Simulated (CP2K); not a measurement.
Runs of CP2K 2026.2 on ZrSeS. Symmetry: P3m1, No. 156, trigonal system. Conventional cell: a = 3.750 Å, b = 3.750 Å, c = 6.235 Å, α = 90.00°, β = 90.00°, γ = 120.00°. Zr (site symmetry 3m) has 3 S at 2.57 Å and 3 Se at 2.70 Å as nearest neighbours. Se (site symmetry 3m) is surrounded by 3 Zr at 2.70 Å. S (site symmetry 3m) is surrounded by 3 Zr at 2.57 Å. The cell comes from a database or a generator and needn't be the stable form of this composition.

```tsv
level	potentials or basis	smearing	points a segment of the path (NPOINTS)	bands added on the path	CUTOFF of the grids	gap on the mesh (eV)	pressure (GPa)	largest force (eV/Å)
PBEsol	POTENTIAL_UZH Zr GTH-PBE-q12, Se GTH-PBE-q6, S GTH-PBE-q6; TZVP-MOLOPT-PBE-GTH basis	fermi-dirac 0.05 eV	8	2	450 Ry	0.63	-1.4	0.16
r2SCAN	POTENTIAL_UZH Zr GTH-SCAN-q12, Se GTH-SCAN-q6, S GTH-SCAN-q6; TZVP-MOLOPT-SCAN-GTH basis	fermi-dirac 0.1 eV	10	4	700 Ry	1.04	(a)	(b)
TB-mBJ	POTENTIAL_UZH Zr GTH-PBE-q12, Se GTH-PBE-q6, S GTH-PBE-q6; TZVP-MOLOPT-PBE-GTH basis	fermi-dirac 0.01 eV	10	4	700 Ry	0.78	-	-
LDA	GTH_POTENTIALS Zr GTH-PADE-q12, Se GTH-PADE-q6, S GTH-PADE-q6; TZVP-MOLOPT-PBE-GTH basis	fermi-dirac 0.0259 eV	8	2	450 Ry	0.61	(c)	0.30
```

Alike in all rows: task band structure; no spin polarisation; cell as given; k mesh 8 × 8 × 5.

Question: Estimate the missing entries.

Answer: (a) 0.0; (b) 0.05; (c) -4.5.

Caveats: the basis of atomic orbitals isn't converged, which shifts pressures, moduli and gaps; the potentials were made for another functional, which shifts forces and pressure (some runs); this functional lacks dispersion, which binds the layers, so the pressure and a relaxed spacing across them are unreliable (some runs); this is a model potential without an energy functional, so only levels have meaning (some runs).

A k mesh can miss the band edges, and the runs leave out spin-orbit coupling on Se, Zr.

Runs at the PBE level aren't shown here.

Wall time of the runs with 3 atoms in the input: LDA band structure, 79 s; PBEsol band structure, 81 s; r2SCAN band structure, 4.3 min; TB-mBJ band structure, 6.4 min. They ran on one thread of Intel Xeon Platinum 8259CL (Skylake/Cascade Lake). Launch command: `OMP_NUM_THREADS=1 cp2k.psmp -i zrses_bands.inp -o zrses_bands.out`. Each time covers all that its run computed. The hosts were shared with other jobs.
